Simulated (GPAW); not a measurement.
Runs of GPAW 26.7.0 on LiO. The structure is cubic, space group Pm-3m (No. 221). The conventional cell has a = 2.538 Å, b = 2.538 Å, c = 2.538 Å, α = 90.00°, β = 90.00°, γ = 90.00°. Around O (site symmetry m-3m) lie 8 Li at 2.20 Å. Li (site symmetry m-3m) has 8 O at 2.20 Å as nearest neighbours. The cell comes from a database or a generator and needn't be the stable form of this composition.

```csv
task,level,potentials or basis,cell,k mesh,cutoff (eV),smearing,optimizer,fmax,max steps,convergence,mesh quality,gap on the mesh (eV),pressure (GPa),relaxed volume (Å³/atom)
relaxation of cell and atoms,PBE+D3(op),"GPAW PAW data sets (gpaw-data 1.2.1), pw",relaxed,10 × 10 × 10,800,fermi-dirac 0.05 eV,BFGS,0.02 eV/Å,60,density=1e-05 forces=0.0001,not flagged,none,-0.1,7.58
relaxation of cell and atoms,PBE,"GPAW PAW data sets (gpaw-data 1.2.1), pw",relaxed,10 × 10 × 10,800,fermi-dirac 0.05 eV,BFGS,0.02 eV/Å,60,density=1e-05 forces=0.0001,not flagged,none,0.2,7.85
relaxation of cell and atoms,PBE+D3(BJ)+ATM,"GPAW PAW data sets (gpaw-data 1.2.1), pw",relaxed,10 × 10 × 10,800,fermi-dirac 0.05 eV,BFGS,0.02 eV/Å,60,density=1e-05 forces=0.0001,not flagged,none,-0.1,7.57
relaxation of cell and atoms,PBE+D3,"GPAW PAW data sets (gpaw-data 1.2.1), pw",relaxed,10 × 10 × 10,800,fermi-dirac 0.05 eV,BFGS,0.02 eV/Å,60,density=1e-05 forces=0.0001,not flagged,none,-0.1,7.58
relaxation of cell and atoms,PBE+D3M(BJ),"GPAW PAW data sets (gpaw-data 1.2.1), pw",relaxed,10 × 10 × 10,800,fermi-dirac 0.05 eV,BFGS,0.02 eV/Å,60,density=1e-05 forces=0.0001,not flagged,none,-0.3,(b)
electron localisation function,revPBE,"the program's PAW data sets (release 1.2.1) made for this functional, pw",as given,5 × 5 × 5,680,fermi-dirac 0.01 eV,-,-,-,-,coarse,none,-2.8,-
relaxation of cell and atoms,PBE+D3(BJ),"GPAW PAW data sets (gpaw-data 1.2.1), pw",relaxed,10 × 10 × 10,800,fermi-dirac 0.05 eV,BFGS,0.02 eV/Å,60,density=1e-05 forces=0.0001,not flagged,none,-0.1,(a)
```

Alike in all rows: no spin polarisation.

**Question.** Fill in the values left out.

**Answer.** (a) 7.51; (b) 7.22.

Caveats: some runs use coarse meshes; the data sets keep Ga 3d, Li 1s and Be 1s frozen, and some such compounds lay over 1.5 % in volume off other programs; an odd number of electrons without spin polarisation forces a metal; a magnetic or distorted state may lie lower; the real-space grid changes only in steps as the cell moves (some runs); pairwise dispersion overbinds metals, which lowers pressure and volume (some runs); the cutoff is short for stress and forces, so pressures can be off by a GPa or more (some runs).

A gap of «none» marks a metal or a gap under the smearing width.

Timing: 7 timed runs behind this (inputs of 2 atoms) took 2.3 to 23 s of wall time each (median 19 s), on one thread of Arm Neoverse V2 or Intel Xeon 6975P-C (Granite Rapids). For example: PBE cell relaxation, 15 s; PBE+D3(BJ) cell relaxation, 19 s; PBE+D3 cell relaxation, 19 s. This isn't a like-for-like benchmark. The hosts were shared with other jobs.
